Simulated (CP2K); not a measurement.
The system is BaMn2Sb2.

```
CELL_PARAMETERS angstrom
7.22132 0.00000 0.00000
4.37923 5.74194 0.00000
-5.80027 -2.87097 3.20341
ATOMIC_POSITIONS crystal
Ba 0.00000 0.00000 0.00000
Sb 0.36377 0.36377 0.00000
Sb 0.63623 0.63623 0.00000
Mn 0.25000 0.75000 0.50000
Mn 0.75000 0.25000 0.50000
```

The cell is a database's computed one.

Base run:

```yaml
Program: CP2K 2026.2
Functional: PBEsol
Potentials_or_basis: POTENTIAL_UZH Ba GTH-PBE-q10, Sb GTH-PBE-q5, Mn GTH-PBE-q15; TZVP-MOLOPT-PBE-GTH basis
Density_cutoff: 6123 eV
k_mesh: 8 × 8 × 8
Occupations: fermi-dirac, width 0.05 eV
Spin: collinear spin, ferromagnetic start
Starting_moments: "[0.0, 0.0, 0.0, 4.0, 4.0] μB"
```

Its results: pressure 0.0 GPa; site moments Ba +0.13; Sb -0.24; Mn +4.13 μB; largest force 0.260 eV/Å.

The run is repeated on the same cell with these changes: functional from PBEsol to PBE; ngrids from 4 to 5. What comes out?

Pressure 2.4 GPa; site moments Ba +0.15; Sb -0.29; Mn +4.21 μB; largest force 0.363 eV/Å.

Caveats: the basis of atomic orbitals isn't converged, which shifts pressures, moduli and gaps; only a ferromagnetic start was run, and an antiferromagnetic order may lie lower in energy; the potentials were made for another functional, which shifts forces and pressure (some runs).

Wall times with 5 atoms in the input: PBE band structure, 9.6 min; PBEsol band structure, 18 min. They ran on 2 threads of Arm Neoverse V1. Launch command: `OMP_NUM_THREADS=2 cp2k.psmp -i bamn2sb2_bands.inp -o bamn2sb2_bands.out`. The times give a sense of scale, and aren't a controlled comparison. The hosts were shared with other jobs, which can slow a run.
